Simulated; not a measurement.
Crystal: ZrPbO3.

```xyz
5
Lattice="4.1340 0.0000 0.0000 0.0000 2.9450 2.9485 0.0000 -2.9450 2.9485" Properties=species:S:1:pos:R:3 pbc="T T T"
Pb    0.0000    0.0000    0.0000
Zr    2.0670    0.0000    3.1313
O     0.0000    0.0000    3.0664
O     2.0670   -1.4136    1.6394
O     2.0670    1.4136    1.6394
```

- Program: an electronic-structure code
- Task: relaxation of cell and atoms
- Functional: PBEsol
- Potentials or basis: all-electron LAPW, scalar-relativistic
- Basis error allowed: 0.002 eV/atom
- k mesh: 6 × 6 × 6
- Occupations: fermi-dirac, width 0.05 eV
- Spin: no spin polarisation

At the start: volume 14.36 Å³/atom.

Task: Where does the relaxation end?

Result: Over 12 steps the energy falls by 62.1 meV/atom and the volume is 14.46 Å³/atom (+0.7 %); space group Amm2 (No. 38, to 0.05 Å).

Step by step:
```tsv
step	energy change (eV)	largest force (eV/Å)	volume (Å³)
1	0.0000	0.9339	71.79
2	-0.0376	0.5616	70.89
3	-0.0893	0.2860	70.89
4	-0.1644	0.6791	70.85
5	-0.1796	1.3527	71.17
6	-0.2386	0.8661	72.40
7	-0.3080	0.1998	72.21
8	-0.3097	0.0511	72.31
9	-0.3102	0.0069	72.34
10	-0.3102	0.0023	72.29
11	-0.3102	0.0003	72.31
12	-0.3103	0.0003	72.31
```

Final structure:
```
CELL_PARAMETERS angstrom
4.11524 0.00000 0.00000
0.00000 2.93080 2.99759
0.00000 -2.93080 2.99759
ATOMIC_POSITIONS crystal
Pb 0.00000 0.95025 0.95025
Zr 0.50000 0.50760 0.50760
O 0.00000 0.55795 0.55795
O 0.50000 0.02937 0.56183
O 0.50000 0.56183 0.02937
```

Caveat: the k mesh is thin for a metal, which can move the energy by tens of meV per atom.

Timing: the PBEsol cell relaxation behind this (5 atoms in its input) took 4.7 min (wall time) on 4 threads of Arm Neoverse V2, with a peak memory of 0.81 GiB. Launch command: `dft run input.yaml --threads 4 --pin off --max-ram 12288MiB --backend cpu --events-out ev --progress --plain --runs-dir out`. The host was shared, so the time is rough. The program was a development build.
